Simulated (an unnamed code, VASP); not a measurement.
**Cross-check of Sn16Te5Se11 (SnSe0.7Te0.3, orthorhombic SnSe-type solid solution) between VASP and the unnamed code**

Aim: how closely do two programs agree when they are given the same cell, functional and k mesh? The cell is invented: As first built, before any earlier steps moved the atoms or strained the cell (in the runner's words): 1x2x2 conventional cells of the SnSe type (32 atoms: 11 Se, 16 Sn, 5 Te); Se/Te share their sites, the best of 600 random draws by like-pair counts in two shells; start lattice of SnSe; atoms moved at random by 0.02 A. It may not be a known or stable phase. Of the first pair: The structure shown is the start of the unnamed-code relaxation below; VASP solves that cell, so the two are compared at the walk's first step.

Main program and level: unnamed code; plane waves, with VASP 6.6.1 beside it; PBE.

### 1. Starting point

The cell holds 32 atoms: 11 Se, 16 Sn and 5 Te. Cell: a = 11.370 Å, b = 8.372 Å, c = 8.878 Å, α = 90.0°, β = 90.0°, γ = 90.0°. It derives from SnSe (SnSe type, space group 62), repeated 1×2×2. As first built, before any earlier steps moved the atoms or strained the cell (in the runner's words): 1x2x2 conventional cells of the SnSe type (32 atoms: 11 Se, 16 Sn, 5 Te); Se/Te share their sites, the best of 600 random draws by like-pair counts in two shells; start lattice of SnSe; atoms moved at random by 0.02 A.

### 2. The unnamed code: relaxation, PBE

The unnamed code runs on its default PAW (the set named soft_2) files.

The two programs are compared at the cell with which this relaxation starts, whose forces are those of its first step.

Contents of input.yaml:

```yaml
crystal:
  lattice:
    - [11.37, 0.0, 0.0]
    - [0.0, 8.372, 0.0]
    - [0.0, 0.0, 8.878]
  atoms:
    - { symbol: Se, position: [0.85081, 0.12644, 0.24083] }
    - { symbol: Se, position: [0.35286, 0.12666, 0.00849] }
    - { symbol: Se, position: [0.14969, 0.36969, 0.25679] }
    - { symbol: Se, position: [0.64459, 0.37408, 0.99287] }
    - { symbol: Se, position: [0.35707, 0.12615, 0.50875] }
    - { symbol: Se, position: [0.14328, 0.37544, 0.76062] }
    - { symbol: Se, position: [0.85572, 0.61999, 0.2452] }
    - { symbol: Se, position: [0.64363, 0.87711, 0.49028] }
    - { symbol: Se, position: [0.35741, 0.62422, 0.01197] }
    - { symbol: Se, position: [0.64681, 0.87347, 0.98483] }
    - { symbol: Se, position: [0.35612, 0.62265, 0.51082] }
    - { symbol: Sn, position: [0.11937, 0.12412, 0.04727] }
    - { symbol: Sn, position: [0.37981, 0.37852, 0.30158] }
    - { symbol: Sn, position: [0.61833, 0.12578, 0.20268] }
    - { symbol: Sn, position: [0.88098, 0.37069, 0.45436] }
    - { symbol: Sn, position: [0.11814, 0.12355, 0.54948] }
    - { symbol: Sn, position: [0.37963, 0.37242, 0.79992] }
    - { symbol: Sn, position: [0.61747, 0.12604, 0.70153] }
    - { symbol: Sn, position: [0.8848, 0.37439, 0.95083] }
    - { symbol: Sn, position: [0.11777, 0.62788, 0.05053] }
    - { symbol: Sn, position: [0.382, 0.87956, 0.30009] }
    - { symbol: Sn, position: [0.61921, 0.62191, 0.1967] }
    - { symbol: Sn, position: [0.88043, 0.87529, 0.44818] }
    - { symbol: Sn, position: [0.11705, 0.62686, 0.54817] }
    - { symbol: Sn, position: [0.38031, 0.87423, 0.79698] }
    - { symbol: Sn, position: [0.62025, 0.62847, 0.70299] }
    - { symbol: Sn, position: [0.88405, 0.87034, 0.95269] }
    - { symbol: Te, position: [0.64431, 0.37836, 0.49] }
    - { symbol: Te, position: [0.85698, 0.12934, 0.74286] }
    - { symbol: Te, position: [0.1448, 0.87472, 0.2599] }
    - { symbol: Te, position: [0.85526, 0.62234, 0.74293] }
    - { symbol: Te, position: [0.14753, 0.8761, 0.76118] }
kpoints:
  mp_grid: { grid: [2, 2, 2], shift: [0.5, 0.5, 0.5] }
hamiltonian:
  xc: pbe
scf:
  occupations: { method: fermi_dirac, width: 0.01 }
output:
  forces: true
  stress: true
relax:
  f_tol: 0.02
  max_steps: 45
  cell: { stress_tol: 0.1 }
```

Command:

```bash
dft run input.yaml --threads 4 --pin off --max-ram 15360MiB --backend cpu --events-out ev --progress --plain --runs-dir out
```

Numbers of over 12 decimals in the logs are rounded to 6 here.

Output:

```text
The last accepted step is kept in <dir> (removed where the run ends without a failure and the disk answers)
Engine: dft, x86_64-unknown-linux-gnu
Pseudopotentials: kind: paw
Pseudopotential: Se, paw, valence charge 16, recommended cutoff 420 eV (normal), Se.paw
Pseudopotential: Sn, paw, valence charge 14, recommended cutoff 420 eV (normal), Sn.paw
Pseudopotential: Te, paw, valence charge 16, recommended cutoff 420 eV (normal), Te.paw
Functional definition: PBE
  parameter kappa = 0.804
  parameter beta = 0.066725
  exchange = pbe_x(kappa = kappa, mu = beta*pi^2/3)
  correlation = pbe_c(beta = beta)
Crystal: 32 atoms, lattice volume = 845.094 Å³
Basis set: ecut = 420 eV, 16467 PW (Γ), exchange–correlation on 160×120×120 points (8 copies of the dense FFT grid, shifted against one another)
Bands: 288, of which v1, the nominal top of the filled ones, is band 240 counted from 1 (239 counted from 0)
Symmetry: 1 space group operations
Space group: P1 (ITA 1), of the structure as read, at distance tolerance 9.5e-5 Å
k-points: 4 of 8 (time reversal used)
Non-local potential: Se, projectors of the file, l = 0: 2, l = 1: 2, l = 2: 3, l = 3: 1
Non-local potential: Sn, projectors of the file, l = 0: 2, l = 1: 2, l = 2: 2, l = 3: 2
Non-local potential: Te, projectors of the file, l = 0: 2, l = 1: 2, l = 2: 2, l = 3: 2
PAW form: soft (Blöchl's): semilocal exchange-correlation on the pseudo side does not see the compensation charge
PAW one-centre angular grid: Se, 590 points (default); XC on 64 Gauss nodes
PAW one-centre angular grid: Sn, 590 points (default); XC on 64 Gauss nodes
PAW one-centre angular grid: Te, 590 points (default); XC on 64 Gauss nodes
Initial density: superposition of atomic densities (neutral atoms: chi_scale 0, normalization atom), corrected by the library's trained network
Initial wavefunctions: pseudopotential atomic-orbital guess
Functional: x = pbe(κ = 0.804, μ = 0.219515), c = pbe(β = 0.066725)
SCF iter   1: F=—  HF=-191456.211686 eV  |F-HF|=—  |Δ(HF+E_count)|=         —  Δρ=1.75e-3  dr2=3.68e-2  ethr=1.77e-3  ⟨swp⟩=6.5  Hψ=4461  notcnv=0  defer=30
preconditioner: auto → Resta (q_TF=auto, 2.483 Å⁻¹)  ε∞=2.9  [insulator: Δε(μ)=1.411 eV  Ē_g=16.769 eV  σ=0.010 eV  W_gap=1.00  n_scr=224 (ndim 8)  ℏωp=22.8 eV  f_vac=0.000  D(μ)=0.00/eV (n_scr^D=0)  ε∞_Penn≈2.9]
SCF iter   2: F=—  HF=-191456.188820 eV  |F-HF|=—  |Δ(HF+E_count)|=   2.29e-2  Δρ=8.66e-4  dr2=7.01e-3  ethr=7.66e-6  ⟨swp⟩=2.8  Hψ=2131  notcnv=0  defer=156
SCF iter   3: F=—  HF=-191456.189564 eV  |F-HF|=—  |Δ(HF+E_count)|=   7.44e-4  Δρ=3.00e-4  dr2=6.18e-4  ethr=1.46e-6  ⟨swp⟩=2.0  Hψ=1672  notcnv=0  defer=156
SCF iter   4: F=—  HF=-191456.189608 eV  |F-HF|=—  |Δ(HF+E_count)|=   4.37e-5  Δρ=1.10e-4  dr2=8.69e-5  ethr=1.29e-7  ⟨swp⟩=2.0  Hψ=1956  notcnv=0  defer=156
SCF iter   5: F=—  HF=-191456.189872 eV  |F-HF|=—  |Δ(HF+E_count)|=   2.63e-4  Δρ=2.48e-5  dr2=6.61e-6  ethr=1.81e-8  ⟨swp⟩=2.0  Hψ=1956  notcnv=0  defer=156
SCF iter   6: F=—  HF=-191456.189870 eV  |F-HF|=—  |Δ(HF+E_count)|=   1.27e-6  Δρ=9.89e-6  dr2=7.41e-7  ethr=1.38e-9  ⟨swp⟩=2.0  Hψ=1956  notcnv=0  defer=156
SCF iter   7: F=-191456.189871 eV  HF=-191456.189871 eV  |F-HF|=3.63e-8  |Δ(HF+E_count)|=   4.78e-7  Δρ=1.89e-6  dr2=7.52e-8  ethr=2.08e-11  ⟨swp⟩=5.0  Hψ=3930  notcnv=0
SCF 1 converged in 7 iterations: F = -191456.189871 eV  dr2 = 7.52e-8
  greatest PAW one-centre occupation: 1.000 electrons in one spin orbital (limit 2), on the Se atom at site 0 (counted from 0), in its partial waves of l = 2
relax step   1: F+E_penalty+E_count = -191456.18987067 eV  Δ(F+E_penalty+E_count) = +0.000e0 eV  max|allowed force component| = 2.076e0 eV/Å  Δτ_max = 0.0000 Å  P = +6.631 GPa  Ω = 845.094 Å³  (7 SCF iters, dr2 threshold 1.00e-7 eV, accepted)
[...]
relax step   7: F+E_penalty+E_count = -191459.08625332 eV  Δ(F+E_penalty+E_count) = -7.417e-4 eV  max|allowed force component| = 1.104e-2 eV/Å  Δτ_max = 0.0096 Å  P = +0.006 GPa  Ω = 953.764 Å³  energy of the carried Pulay correction = -2.070e-2 eV  (6 SCF iters, dr2 threshold 3.47e-8 eV, accepted)
[...]
relax step   8: F+E_penalty+E_count = -191459.10453913 eV  Δ(F+E_penalty+E_count) = -1.829e-2 eV  max|allowed force component| = 1.143e-2 eV/Å  Δτ_max = 0.0000 Å  P = -0.003 GPa  Ω = 953.764 Å³  stress off target by 1.61e-2 GPa  SCF on the basis re-selected at this cell (its energy is not comparable with the rows above)  (7 SCF iters)
basis re-selected at this cell: Δ(F+E_penalty+E_count) = -1.829e-2 eV, ΔP = -0.009 GPa vs the last step (what re-selecting the basis moved, of the pressure what is left beyond the Pulay correction that the steps carried, after the strain that the cell walked since its last selection, with what the two solves' SCF thresholds leave and, on support functions, any second-order correction that the steps lacked; it is no measure of the basis error at this ecutwfc). The dense FFT grid was sized anew with the basis: this SCF ran on 80×60×64 points, the steps before it on 80×60×60, so part of this shift can come from that change (see relax.cell in the input reference). [rest of the remark cut]
SCF converged after 7 iterations
Free energy (F): -191459.104539 eV
Harris-Foulkes:  -191459.104539 eV  (|F-HF|=2.04e-10)
Internal energy: -191459.104539 eV  (E = F + TS)
E sigma→0 (E₀):  -191459.104539 eV
Fermi energy:    8.630837 eV
--- Per-component energies (eV) ---
  E_band       = -7288.723534
  E_kinetic    = 5159.400012
  E_local      = -49339.787147  (includes V_loc(G=0)·N_el)
  E_nonlocal   = -8627.522504
  E_hartree    = 26881.445876
  E_xc         = -7891.659185
  E_vxc        = -3135.276287  (∫ρ·V_xc dr)
  E_paw        = -110475.330790  (= ΣΔE_a)
  E_vpaw       = -5108.424288  (= ΣTr[D̂ρ^β])
  E_aug_tail   = -0.007386  (compensation charges beyond the density's cutoff)
  E_ewald      = -47165.643414
  E_smearing   = -0.000000  (= −TS)
  E_closure    = 0.000000  (closes the sum)
  Σ components = -191459.104539   (vs F -191459.104539, Δ=0.00e0)
--- Forces (eV/Å), atoms counted from 1 ---
  atom   1  Se     0.00140733    -0.00102977     0.00020164
  atom   2  Se     0.00016927    -0.00076721    -0.00305912
  atom   3  Se    -0.00105608     0.00015411    -0.00088055
  atom   4  Se     0.00432792    -0.00039933    -0.00057010
  atom   5  Se     0.00094657     0.00031789    -0.00356918
  atom   6  Se    -0.00310568    -0.00004855    -0.00377507
  atom   7  Se     0.00108548     0.00092494    -0.00049317
  atom   8  Se    -0.00318221    -0.00026975     0.00177375
  atom   9  Se     0.00055005     0.00027388    -0.00357643
  atom  10  Se    -0.00175467    -0.00079844     0.00017265
  atom  11  Se     0.00111951     0.00047244    -0.00429935
  atom  12  Sn    -0.00165152     0.00264370     0.00314392
  atom  13  Sn     0.00452090    -0.00052005     0.00653779
  atom  14  Sn    -0.00607241    -0.00213746    -0.00015031
  atom  15  Sn     0.00480386    -0.00088884    -0.01143479
  atom  16  Sn    -0.00193818     0.00374032     0.00563238
  atom  17  Sn    -0.00096853     0.00011366     0.00551895
  atom  18  Sn    -0.00295027    -0.00233432    -0.00511201
  atom  19  Sn     0.00429939    -0.00007491    -0.00392840
  atom  20  Sn    -0.00197658    -0.00318628     0.00392607
  atom  21  Sn     0.00730754    -0.00021393     0.00374070
  atom  22  Sn    -0.00547330     0.00319526    -0.00028121
  atom  23  Sn     0.00111302     0.00058981    -0.00515079
  atom  24  Sn    -0.00240447    -0.00299152     0.00580286
  atom  25  Sn    -0.00455570     0.00043882     0.00155668
  atom  26  Sn    -0.00207440     0.00306928    -0.00446620
  atom  27  Sn     0.00506133     0.00010118     0.00038888
  atom  28  Te    -0.00343553    -0.00063270     0.00304128
  atom  29  Te     0.00056560     0.00245679     0.00831703
  atom  30  Te     0.00010596     0.00003214    -0.00261610
  atom  31  Te    -0.00043680    -0.00236477     0.00896139
  atom  32  Te     0.00565604     0.00013362    -0.00535441
  max |Σ_I F_I| component: 3.46e-6 eV/Å
--- Stress (GPa, compression-positive) ---
        0.001698      -0.000468      -0.008882
       -0.000468      -0.016086      -0.000099
       -0.008882      -0.000099       0.005949
  P = ⅓ Tr σ = -0.0028 GPa (-0.028 kbar)
--- Relaxed structure (7 steps of the walk, 7 accepted, 1 SCFs on fresh bases) ---
  F+E_penalty+E_count = -191459.10453913 eV   max|allowed force component| = 1.143e-2 eV/Å   (the final SCF, on the basis selected at the relaxed cell)
  cell:  # Å, volume = 953.7637 Å³
    - [11.936140, 0.000103317, 0.020649]
    - [7.607443272949668e-5, 8.544627, 0.000121715]
    - [0.016123, 0.000129072, 9.351581]
  atoms:
    - { symbol: Se, position: [0.850392, 0.123145, 0.237861] }
    - { symbol: Se, position: [0.356943, 0.127348, 0.011012] }
    - { symbol: Se, position: [0.147330, 0.374900, 0.258815] }
    - { symbol: Se, position: [0.644608, 0.374933, 0.994949] }
    - { symbol: Se, position: [0.357274, 0.127490, 0.509947] }
    - { symbol: Se, position: [0.153590, 0.374865, 0.759220] }
    - { symbol: Se, position: [0.850368, 0.626717, 0.237875] }
    - { symbol: Se, position: [0.638329, 0.874932, 0.489765] }
    - { symbol: Se, position: [0.356941, 0.622420, 0.011020] }
    - { symbol: Se, position: [0.647042, 0.874937, 0.991027] }
    - { symbol: Se, position: [0.357289, 0.622259, 0.509981] }
    - { symbol: Sn, position: [0.125698, 0.137869, 0.049559] }
    - { symbol: Sn, position: [0.379760, 0.374907, 0.308534] }
    - { symbol: Sn, position: [0.619939, 0.124323, 0.189880] }
    - { symbol: Sn, position: [0.883451, 0.374956, 0.432328] }
    - { symbol: Sn, position: [0.126943, 0.138404, 0.550149] }
    - { symbol: Sn, position: [0.383194, 0.374875, 0.810092] }
    - { symbol: Sn, position: [0.611432, 0.112643, 0.695614] }
    - { symbol: Sn, position: [0.875750, 0.374926, 0.961200] }
    - { symbol: Sn, position: [0.125703, 0.611945, 0.049513] }
    - { symbol: Sn, position: [0.386425, 0.874892, 0.317394] }
    - { symbol: Sn, position: [0.619900, 0.625471, 0.189876] }
    - { symbol: Sn, position: [0.871726, 0.874906, 0.437949] }
    - { symbol: Sn, position: [0.126963, 0.611312, 0.550152] }
    - { symbol: Sn, position: [0.385566, 0.874873, 0.818581] }
    - { symbol: Sn, position: [0.611420, 0.637149, 0.695577] }
    - { symbol: Sn, position: [0.879566, 0.874905, 0.960405] }
    - { symbol: Te, position: [0.636523, 0.374921, 0.483152] }
    - { symbol: Te, position: [0.858127, 0.125913, 0.736813] }
    - { symbol: Te, position: [0.138932, 0.874879, 0.263570] }
    - { symbol: Te, position: [0.858139, 0.623931, 0.736775] }
    - { symbol: Te, position: [0.141205, 0.874865, 0.763716] }
```

Wall time 2.3 min (4 threads of Intel Xeon 6975P-C (Granite Rapids), shared host); peak memory 4.7 GiB.

Reading the cycles: dr2 is the Hartree energy of the density residual (eV), the measure of convergence; HF is the Harris–Foulkes estimate of the energy, which meets the free energy F at convergence.

### 3. VASP: single point, PBE, start cell, pair 1

The same cell, functional, mesh and smearing now go to VASP, with its own data sets.

Lines of VASP's logs that name or quote its potential files are left out.

Contents of INCAR:

```
SYSTEM = Sn16Te5Se11
PREC = Accurate
ENCUT = 400
EDIFF = 1E-06
NELM = 120
ISMEAR = -1
SIGMA = 0.01
LREAL = Auto
ALGO = Normal
GGA = PE
NBANDS = 188
LORBIT = 11
LWAVE = .FALSE.
LCHARG = .FALSE.
ISIF = 2
ISYM = 0
LASPH = .TRUE.
GGA_COMPAT = .FALSE.
EFERMI = MIDGAP
KPAR = 4
```

Contents of POSCAR:

```
Sn16Te5Se11
1.0
   11.3700000000      0.0000000000      0.0000000000
    0.0000000000      8.3720000000      0.0000000000
    0.0000000000      0.0000000000      8.8780000000
Se Sn Te
11 16 5
Direct
    0.8508091469      0.1264452938      0.2408312683
    0.3528583993      0.1266602962      0.0084929038
    0.1496921724      0.3696846632      0.2567920703
    0.6445910290      0.3740802676      0.9928700158
    0.3570712401      0.1261466794      0.5087519712
    0.1432805629      0.3754419494      0.7606217617
    0.8557167986      0.6199952222      0.2452016220
    0.6436323659      0.8771141902      0.4902793422
    0.3574142480      0.6242236025      0.0119734174
    0.6468073879      0.8734710941      0.9848276639
    0.3561213720      0.6226469183      0.5108245100
    0.1193667546      0.1241161013      0.0472741608
    0.3798065084      0.3785236503      0.3015769317
    0.6183289358      0.1257763975      0.2026807840
    0.8809762533      0.3706880076      0.4543590899
    0.1181442392      0.1235547062      0.5494818653
    0.3796306069      0.3724199713      0.7999211534
    0.6174670185      0.1260391782      0.7015318765
    0.8848021108      0.3743908266      0.9508335211
    0.1177660510      0.6278786431      0.0505293985
    0.3819964820      0.8795628285      0.3000901104
    0.6192084433      0.6219063545      0.1966997071
    0.8804309587      0.8752866699      0.4481752647
    0.1170536500      0.6268633540      0.5481752647
    0.3803078276      0.8742355471      0.7969813021
    0.6202462621      0.6284758720      0.7029849065
    0.8840457344      0.8703416149      0.9526920478
    0.6443095866      0.3783564262      0.4899977472
    0.8569832894      0.1293358815      0.7428587520
    0.1448021108      0.8747252747      0.2599008786
    0.8552594547      0.6223363593      0.7429263348
    0.1475285840      0.8760989011      0.7611849516
```

Contents of KPOINTS:

```
Points of the shifted mesh
8
Reciprocal
 0.2500000000  0.2500000000  0.2500000000 1
 0.2500000000  0.2500000000  0.7500000000 1
 0.2500000000  0.7500000000  0.2500000000 1
 0.2500000000  0.7500000000  0.7500000000 1
 0.7500000000  0.2500000000  0.2500000000 1
 0.7500000000  0.2500000000  0.7500000000 1
 0.7500000000  0.7500000000  0.2500000000 1
 0.7500000000  0.7500000000  0.7500000000 1
```

Potentials, in the order of the species: Se, Sn_d and Te (PBE family, release 64).

Command:

```bash
mpirun -np 4 vasp_std
```

Output:

```text
[banner, memory and clock lines left out]
running    4 mpi-ranks, on    1 nodes
[...]
LDA part: xc-table for (Slater+PW92), standard interpolation
 POSCAR, INCAR and KPOINTS ok, starting setup
[...]
entering main loop
       N       E                     dE             d eps       ncg     rms          rms(c)
DAV:   1     0.404227875445E+04    0.40423E+04   -0.11519E+05  3008   0.188E+03
DAV:   2     0.715743567977E+03   -0.33265E+04   -0.32597E+04  3008   0.567E+02
DAV:   3    -0.371937146682E+02   -0.75294E+03   -0.71324E+03  3352   0.223E+02
DAV:   4    -0.122639348390E+03   -0.85446E+02   -0.82444E+02  3504   0.712E+01
[...]
DAV:  13    -0.124836181609E+03    0.27993E-06   -0.53105E-05  3408   0.289E-02    0.147E-02
DAV:  14    -0.124836182397E+03   -0.78849E-06   -0.12859E-05  3048   0.118E-02    0.811E-03
DAV:  15    -0.124836181998E+03    0.39900E-06   -0.24341E-06  1944   0.850E-03
   1 F= -.12483618E+03 E0= -.12483618E+03  d E =0.000000E+00
```

Hardware: 4 MPI ranks of AMD EPYC 9R45 (Zen 5), shared host.

OUTCAR, selected parts (step 3):

```text
  Total       45.3917419     29.1751404     30.4539096      0.0658560      0.9371078      2.1296993
  in kB       86.0562875     55.3119173     57.7362817      0.1248536      1.7766232      4.0376069
  external PRESSURE =      66.3681621 kB  Pullay stress =       0.0000000 kB

 POSITION                                       TOTAL-FORCE (eV/Angst)
 -----------------------------------------------------------------------------------
      9.67370      1.05860      2.13810         0.593626     -0.113125      0.012173
      4.01200      1.06040      0.07540         0.492689     -0.157723      0.033317
      1.70200      3.09500      2.27980        -0.658894      0.194027      0.079727
      7.32900      3.13180      8.81470        -0.197168     -0.039294     -0.108267
      4.05990      1.05610      4.51670         0.164691      0.001286      0.138547
      1.62910      3.14320      6.75280        -0.255149     -0.007957     -0.060293
      9.72950      5.19060      2.17690         0.318150      0.178039     -0.106319
      7.31810      7.34320      4.35270        -0.236540     -0.033710      0.004484
      4.06380      5.22600      0.10630         0.139720      0.035281     -0.106074
      7.35420      7.31270      8.74330        -0.250942      0.078912      0.250107
      4.04910      5.21280      4.53510         0.146148      0.168736      0.033315
      1.35720      1.03910      0.41970        -0.483726      0.837660     -0.483570
      4.31840      3.16900      2.67740         0.442048     -0.045193     -0.256980
      7.03040      1.05300      1.79940        -0.476295     -0.225111     -0.200008
[...]
-----------------------------------------------------------------------------------
    total drift:                                0.006814     -0.028285     -0.004115

  FREE ENERGIE OF THE ION-ELECTRON SYSTEM (eV)
  ---------------------------------------------------
  free  energy   TOTEN  =      -124.8361819982 eV

  energy  without entropy=     -124.8361819982  energy(sigma->0) =     -124.83618200

[... 3 further parts left out ...]
[key lines of the parts left out:]
E-fermi :   6.8377
```

The run ends at a pressure of 6.64 GPa, with forces up to 2.1 eV/Å.

(Continued in part 2 of 2.)

[Lines on the potential files, build, host, timing and source positions are cut from VASP's logs without a mark.]

[Logs are printed without paths, hosts, clocks, repeated set-up lines and the standing remarks that a program may print on its own settings, such as how far it seeks lower states.]

[Hosts, paths, dates, database ids (printed as entryN), source tags and the programs' standing remarks are cut or masked in the printed files.]

[VASP runs that did not converge can be left out without a line of their own.]
